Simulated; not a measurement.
## EuCd2Sb2: the effect of fixed moment

Crystal: EuCd2Sb2.

```xyz
5
Lattice="4.7439 0.0000 0.0000 -2.3720 4.1084 0.0000 0.0000 0.0000 7.7045" Properties=species:S:1:pos:R:3 pbc="T T T"
Eu    0.0000    0.0000    0.0000
Sb    0.0000    2.7389    1.8921
Sb    2.3720    1.3695    5.8124
Cd    0.0000    2.7389    4.8900
Cd    2.3720    1.3695    2.8145
```

The cell is a database's computed one.

Alike in all runs:

| Item | Value |
| --- | --- |
| Program | unnamed code |
| Task | single point |
| Functional | PBEsol |
| Potentials or basis | built-in PAW |
| Cutoff | 420 eV (not typed: the program's choice for these potentials) |
| k mesh | 6 × 6 × 3 |
| Occupations | fermi-dirac, width 0.05 eV |

Task: One run gave: energy over the lowest run 671.0 meV/atom; pressure -0.3 GPa; largest force 0.40 eV/Å. Which fixed moment did it use?
A. 10.5
B. 0
C. 3.5
D. 7
E. 14

Result: C.

```csv
fixed moment,spin,starting moments,energy over the lowest run (meV/atom),pressure (GPa),largest force (eV/Å)
0,"collinear spin, program default start",-,1497.2,-3.0,0.22
3.5,"collinear spin, ferromagnetic start","[3.5, 0.0, 0.0, 0.0, 0.0] μB",671.0,-0.3,0.40
5.2,"collinear spin, ferromagnetic start","[5.2, 0.0, 0.0, 0.0, 0.0] μB",249.0,-1.6,0.23
7,"collinear spin, ferromagnetic start","[7.0, 0.0, 0.0, 0.0, 0.0] μB",0.0,-2.1,0.02
8.8,"collinear spin, ferromagnetic start","[8.8, 0.0, 0.0, 0.0, 0.0] μB",303.3,-0.9,0.03
10.5,"collinear spin, ferromagnetic start","[10.5, 0.0, 0.0, 0.0, 0.0] μB",734.8,1.4,0.19
14,"collinear spin, ferromagnetic start","[14.0, 0.0, 0.0, 0.0, 0.0] μB",1978.1,7.5,0.89
```

Caveats: the total moment is fixed, so each spin has its own Fermi level; the PAW data sets come from PBE, with cores solved anew for the run's functional, which leaves a small shift of forces and pressure; the thresholds are loose for stress; a cell with one magnetic atom can't hold antiferromagnetic order, which such compounds often take (some runs).

Run times: 7 timed runs behind this (PBEsol single point; inputs of 5 atoms) took 11 to 35 s of wall time each (median 20 s), on one thread of Intel Xeon at 2.3 GHz. Launch command: `dft run input.yaml --threads 1 --pin off --max-ram 3584MiB --backend cpu --events-out ev --progress --plain --runs-dir out`. The hosts were shared, so the times are rough. The program was a development build.
